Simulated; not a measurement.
The system is IrPt.

```
CELL_PARAMETERS angstrom
1.39242 0.80392 4.49970
-1.39242 0.80392 4.49970
0.00000 -1.60783 4.49970
ATOMIC_POSITIONS crystal
Pt 0.50000 0.50000 0.50000
Ir 0.00000 0.00000 0.00000
```

The cell comes from a database or a generator and needn't be the stable form of this composition.

| Item | Value |
| --- | --- |
| Program | unnamed code |
| Task | relaxation of cell and atoms |
| Functional | PBEsol0 |
| Potentials or basis | built-in PAW |
| Cutoff | 420 eV (not typed: the program's choice for these potentials) |
| k mesh | 6 × 6 × 6 |
| Occupations | fermi-dirac, width 0.05 eV |
| Spin | no spin polarisation |

At the start: volume 15.11 Å³/atom.

Task: Where does the relaxation end?

Result: It ends after 5 steps and the volume is 14.19 Å³/atom (-6.1 %); space group R-3m (No. 166, to 0.05 Å).

Step by step:
| step | energy change (eV) | largest force (eV/Å) | volume (Å³) |
| --- | --- | --- | --- |
| 1 | 0.0000 | 0.0000 | 30.22 |
| 2 | -0.1166 | 0.0000 | 28.69 |
| 3 | -0.1204 | 0.0000 | 28.39 |
| 4 | -0.1204 | 0.0000 | 28.38 |
| 5 | -0.1195 | 0.0000 | 28.38 |

Final structure:
```yaml
crystal:
  lattice:
    - [1.36355, 0.78724, 4.40656]
    - [-1.36355, 0.78724, 4.40656]
    - [0.00000, -1.57449, 4.40656]
  atoms:
    - { symbol: Pt, position: [0.50000, 0.50000, 0.50000] }
    - { symbol: Ir, position: [0.00000, 0.00000, 0.00000] }
```

Caveat: the k mesh is coarse (spacing up to 0.44 Å⁻¹), so the values aren't converged, least of all with exact exchange; the plane-wave basis is chosen anew once the cell has moved, so the energies of steps on either side of that aren't comparable; the PAW data sets come from PBE, with cores solved anew for the run's functional, which leaves a small shift of forces and pressure.

The PBEsol0 cell relaxation behind this (2 atoms in its input) needed 1.8 min on one NVIDIA H100 GPU, with 2 threads of AMD EPYC 7R13 (Zen 3). The host was shared with other jobs. The program was a development build.
